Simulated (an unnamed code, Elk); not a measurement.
## Density of states of MnIr

```cif
data_structure
_symmetry_space_group_name_H-M 'P 1'
_symmetry_Int_Tables_number 1
_cell_length_a 2.7259
_cell_length_b 2.7259
_cell_length_c 3.6430
_cell_angle_alpha 90.000
_cell_angle_beta 90.000
_cell_angle_gamma 90.000
_cell_volume 27.07
loop_
_atom_site_label
_atom_site_type_symbol
_atom_site_fract_x
_atom_site_fract_y
_atom_site_fract_z
_atom_site_occupancy
Mn1 Mn 0.50000 0.50000 0.50000 1
Ir1 Ir 0.00000 0.00000 0.00000 1
```

The runs use the primitive cell with vectors (2.726, 0.000, 0.000), (0.000, 2.726, 0.000), (0.000, 0.000, 3.643) Å, to which the k mesh refers.

The cell comes from COD entry 1537920, which wasn't checked; take it as a given geometry.

Runs of this kind can end on a higher state of the open shell or of the magnetic order, so this needn't be the ground state of the method.

No spin–orbit coupling, which matters for the heavy atoms here.

The calculation used DFT, PBE, all-electron APW+lo, Dirac cores, scalar-relativistic bands (Elk 11.2.3 with local patches).

Sampling and basis: a Γ-centred 11×11×8 k mesh, Fermi–Dirac smearing of 0.0816 eV, R·Kmax = 8 on the mean sphere radius, lmax = 10, spin-polarised from start moments Mn1 up, ending with a cell moment of 1.57 μB; the unnamed code's LAPW agrees with Elk's plain run of this crystal in finding no gap and within 0.2 μB a magnetic atom in the moment (where the two part, Elk's levels and gaps are left out).

States per eV and cell, averaged over 0.4 eV, from -9.4 to 5.9 eV, with energies (bin centres) from the Fermi level; empty bins are left out. The partial columns, the largest 5 alone, are parts inside the muffin-tin spheres by angular momentum, or the part between the spheres (interstitial), summed over atoms of an element and both spins.

```
E (eV)  spin-up  spin-down  Mn d  Ir d  interstitial  Ir p  Ir s
  -9.3     0.02       0.01  0.00  0.00          0.02  0.00  0.01
  -8.9     0.05       0.04  0.00  0.00          0.05  0.00  0.03
  -8.5     0.07       0.06  0.00  0.00          0.08  0.00  0.04
  -8.1     0.09       0.09  0.00  0.00          0.10  0.00  0.05
  -7.7     0.12       0.12  0.00  0.01          0.13  0.01  0.07
  -7.4     0.16       0.15  0.00  0.02          0.16  0.01  0.08
  -7.0     0.19       0.18  0.01  0.04          0.19  0.01  0.09
  -6.6     0.28       0.23  0.02  0.09          0.24  0.01  0.11
  -6.2     0.53       0.42  0.07  0.28          0.39  0.02  0.14
  -5.8     0.82       0.71  0.12  0.59          0.58  0.03  0.13
  -5.4     1.09       0.95  0.19  0.93          0.70  0.04  0.08
  -5.0     1.35       1.11  0.30  1.17          0.78  0.05  0.06
  -4.7     1.35       1.46  0.38  1.42          0.82  0.04  0.06
  -4.3     1.09       1.11  0.33  1.13          0.61  0.04  0.03
  -3.9     1.06       1.07  0.34  1.10          0.57  0.05  0.03
  -3.5     1.08       0.99  0.35  1.04          0.53  0.05  0.03
  -3.1     1.37       1.01  0.53  1.14          0.56  0.06  0.03
  -2.7     1.48       1.09  0.72  1.15          0.56  0.06  0.03
  -2.3     1.78       1.13  1.00  1.18          0.58  0.07  0.03
  -2.0     1.59       1.42  1.12  1.14          0.58  0.08  0.02
  -1.6     1.83       1.09  1.35  0.87          0.54  0.09  0.02
  -1.2     1.79       0.93  1.41  0.70          0.47  0.08  0.01
  -0.8     1.52       1.23  1.44  0.74          0.44  0.07  0.01
  -0.4     1.31       1.47  1.51  0.80          0.38  0.05  0.01
   0.0     1.50       1.08  1.50  0.75          0.28  0.03  0.01
   0.4     1.62       0.85  1.50  0.70          0.21  0.02  0.01
   0.7     1.41       1.51  1.77  0.85          0.25  0.02  0.01
   1.1     0.96       1.92  1.77  0.80          0.24  0.03  0.01
   1.5     0.46       2.14  1.63  0.71          0.20  0.03  0.01
   1.9     0.29       1.65  1.24  0.49          0.15  0.03  0.01
   2.3     0.23       0.64  0.47  0.22          0.11  0.03  0.02
   2.7     0.22       0.39  0.27  0.15          0.11  0.03  0.02
   3.1     0.22       0.28  0.19  0.13          0.11  0.03  0.02
   3.4     0.27       0.28  0.16  0.16          0.13  0.04  0.02
   3.8     0.31       0.32  0.16  0.19          0.16  0.05  0.03
   4.2     0.28       0.32  0.14  0.16          0.17  0.05  0.03
   4.6     0.26       0.29  0.12  0.14          0.16  0.05  0.02
   5.0     0.23       0.27  0.11  0.12          0.16  0.05  0.02
   5.4     0.21       0.24  0.09  0.10          0.15  0.05  0.02
   5.8     0.19       0.22  0.08  0.08          0.15  0.05  0.02
```

**Question.** Which of the resolved shells contributes most within 0.3 eV of the Fermi level?

**Answer.** Mn d, with 59 % of all states there; Ir d follows with 29 %.

**Question.** Where is the centre of the filled Mn d states between -15 eV and the top of the filled states?

**Answer.** -1.97 eV from the Fermi level.

Wall time with 2 atoms in the input: unnamed code, 4.8 min, on one thread of Arm Neoverse V1. The hosts were shared, so the times are rough. The unnamed code was a development build.
